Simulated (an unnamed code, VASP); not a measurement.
# CdSe: VASP beside the unnamed code

The input INCAR:

```
PREC = Accurate ; ENCUT = 520
EDIFF = 1E-6 ; ISMEAR = 0
SIGMA = 0.05 ; LREAL = F
LASPH = T ; NELM = 100
ALGO = Fast ; ISIF = 2
LWAVE = F ; LCHARG = F
GGA = PE ; NBANDS = 16
```

The input KPOINTS:

```
regular mesh
0
Gamma
  10 10 10
```

Contents of POSCAR:

```
CdSe
1.0
    0.0570763416      2.9906897691      3.1645592271
    3.1852835577      0.0570763416      3.1645592271
    3.2423598993      3.0477661107      0.0000000000
Cd Se
1 1
Direct
   -0.0244278095     -0.0244278095      0.0244278095
    0.7744278095      0.7744278095      0.7255721905
```

Input for the unnamed code:

```yaml
crystal:
  lattice:
    - [0.0570763416, 2.9906897691, 3.1645592271]
    - [3.1852835577, 0.0570763416, 3.1645592271]
    - [3.2423598993, 3.0477661107, 0.0]
  atoms:
    - { symbol: Cd, position: [-0.0244278095, -0.0244278095, 0.0244278095] }
    - { symbol: Se, position: [0.7744278095, 0.7744278095, 0.7255721905] }
basis:
  ecutwfc: 420
kpoints:
  mp_grid: { grid: [10, 10, 10] }
hamiltonian:
  xc: pbe
scf:
  occupations: { method: gaussian, width: 0.05 }
output:
  forces: true
  stress: true
  eigenvalues: true
```

Alike in both runs: task single point; functional PBE; k mesh 10 × 10 × 10; occupations gaussian, width 0.05 eV; no spin polarisation.

|  | VASP | unnamed code |
| --- | --- | --- |
| version | VASP 6.6.1 | unnamed code |
| potentials or method | VASP PAW PBE potentials, release 64 (Cd, Se) | scalar-relativistic, plane waves, PAW |
| plane-wave cutoff (eV) | 520 | 420 |
| valence electrons in the cell | 18 | 36 |

|  | VASP | unnamed code | unnamed code less VASP |
| --- | --- | --- | --- |
| gap on the k mesh at the Fermi level (eV) | 0.28 | 0.29 | +0.004 |
| least direct gap on the mesh (eV) | 0.28 | 0.29 | +0.004 |
| pressure (GPa) | 0.4 | 0.1 | -0.28 |
| largest component of the traceless stress (GPa) | 2.52 | 2.37 | -0.153 |
| rms of the force components (eV/Å) | 0.575 | 0.559 | -0.0163 |

Atom by atom the forces differ by 0.016 eV/Å (rms over components). The two sets of potentials don't hold the same shells in valence.

Run times:

- unnamed code: 51 s of wall time on 1 thread (processor not recorded), started by `dft run input.yaml --threads 1 --pin off --max-ram 1331MiB --backend cpu --events-out ev --progress --plain --runs-dir out`.

Each time is that of a single run on a host shared with other jobs, which can slow it. A time includes anything else that the run computed. The unnamed code was a development build.
